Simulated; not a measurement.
MgPd: moving Pd off its site

MgPd, Pm-3m, a = 3.160 Å (as given, not relaxed at this level: -0.5 GPa). The structure is a COD entry; whether it is the stable form wasn't checked. The program: r2SCAN, PAW, 500 eV, Γ-centred 16×16×16 mesh on 2 atoms, Gaussian smearing 0.15 eV; no spin polarisation.

```
CELL_PARAMETERS angstrom
3.16000 0.00000 0.00000
0.00000 3.16000 0.00000
0.00000 0.00000 3.16000
ATOMIC_POSITIONS crystal
Mg 0.00000 0.00000 0.00000
Pd 0.50000 0.50000 0.50000
```

Atom 2 (Pd) moves by x along the unit vector (-0.577, -0.577, -0.577), with its periodic images; all else is held. y is the free energy of the cell over the start, F the force along the path summed over the moved atoms. Symmetry makes y even in x.

```
  x (Å) y (meV) F (eV/Å)
-0.5000        ?         ?
-0.2500    139.7      1.18
 0.0000      0.0      0.00
 0.0625      8.3     -0.27
 0.1250     33.5     -0.54
 0.1875     76.7     -0.84
 0.3125    225.0     -1.56
 0.3750    336.2     -2.01
 0.4375    478.2     -2.55
```

Fit y = c2 x² + c4 x⁴ to the energies of the other rows, give the force constant, and predict energy and force of the missing row.

Least squares on the rows shown. y = 2103.8 x² + 2056.8 x⁴. The force constant is 2 c2 = 4.21 eV/Å² (for all images moving together, not for a lone atom). With two atoms in a cubic cell this is the optical mode at Γ (in a metal it hangs on mesh and smearing): ω = 521.5 √(2 c2/μ) = 240 cm⁻¹ for μ = 19.79 u. The force −dy/dx at the missing row is 3.13 eV/Å (computed 3.20). At x = -0.5000 the fit asked for gives 654.5 meV. The run gave 657.2 meV, so the fit is 2.7 meV too low, a small miss on the scale of the series.

Cost: 9 of the runs behind this (r2SCAN single point; inputs of 2 atoms) took 12 to 54 s of wall time each (median 40 s), on one thread of Arm Neoverse V1 or Arm Neoverse V2. Launch command: `dft run input.yaml --threads 1 --pin off --max-ram 2560MiB --backend cpu --events-out ev --progress --plain --runs-dir out`. The hosts were shared, so the times are rough. The program was a development build.
